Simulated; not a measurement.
The calculation used an electronic-structure code, DFT, PBEsol, PAW with the program's default frozen-core files, scalar-relativistic.

Fixed geometries (conventional cell, sites, source; prototypes and MP cells may be hypothetical) and settings:

HgTe: Fm-3m, a = 5.84 Å, b = 5.84 Å, c = 5.84 Å, α = 90.00°, β = 90.00°, γ = 90.00°; Hg 4a (0.000 0.000 0.000), Te 4b (0.500 0.000 0.000); COD 1538296, reported; 12×12×12 k mesh, smearing 0.08 eV, no spin
YTe: Fm-3m, a = 6.16 Å, b = 6.16 Å, c = 6.16 Å, α = 90.00°, β = 90.00°, γ = 90.00°; Y 4a (0.000 0.000 0.000), Te 4b (0.500 0.000 0.000); MP-relaxed cell mp-1708; 9×9×9 k mesh, smearing 0.08 eV, no spin
BaTe: Fm-3m, a = 6.82 Å, b = 6.82 Å, c = 6.82 Å, α = 90.00°, β = 90.00°, γ = 90.00°; Ba 4a (0.000 0.000 0.000), Te 4b (0.500 0.000 0.000); COD 1010423, reported, may be off; 10×10×10 k mesh, smearing 0.05 eV, no spin
TePb: Fm-3m, a = 6.45 Å, b = 6.45 Å, c = 6.45 Å, α = 90.00°, β = 90.00°, γ = 90.00°; Te 4b (0.500 0.000 0.000), Pb 4a (0.000 0.000 0.000); COD 9008696, reported; 10×10×10 k mesh, smearing 0.03 eV, no spin
LuTe: Fm-3m, a = 5.96 Å, b = 5.96 Å, c = 5.96 Å, α = 90.00°, β = 90.00°, γ = 90.00°; Lu 4a (0.000 0.000 0.000), Te 4b (0.500 0.000 0.000); COD 1538178, reported; 12×12×12 k mesh, smearing 0.03 eV, no spin

Semilocal functionals give too small gaps and can close them; gaps under 0.4 eV may also close off the mesh.

No spin–orbit coupling, which matters for the heavy atoms here.

The table gives the Bader charge on Te.

| compound | charge | gap |
| --- | --- | --- |
| HgTe (Fm-3m) | 0.00 e | none |
| YTe (Fm-3m) | -1.51 e | none |
| BaTe (Fm-3m) | ? | 1.34 eV |
| TePb (Fm-3m) | ? | 0.66 eV |
| LuTe (Fm-3m) | -1.45 e | none |

Q: Fill in "charge" for the row "TePb (Fm-3m)".

A: -0.66 e.

Q: Give the missing entry: row "BaTe (Fm-3m)", column "charge".

A: -1.30 e.

Cost: 5 timed runs behind this (inputs of 2 atoms) took 11 to 22 s of wall time each (median 14 s), on one thread of various Arm Neoverse and Intel Xeon processors. Launch command of the longest: `dft run input.yaml --threads 1 --pin off --max-ram 3072MiB --backend cpu --events-out ev --progress --plain --runs-dir out`. The hosts were shared with other jobs. The program was a development build.
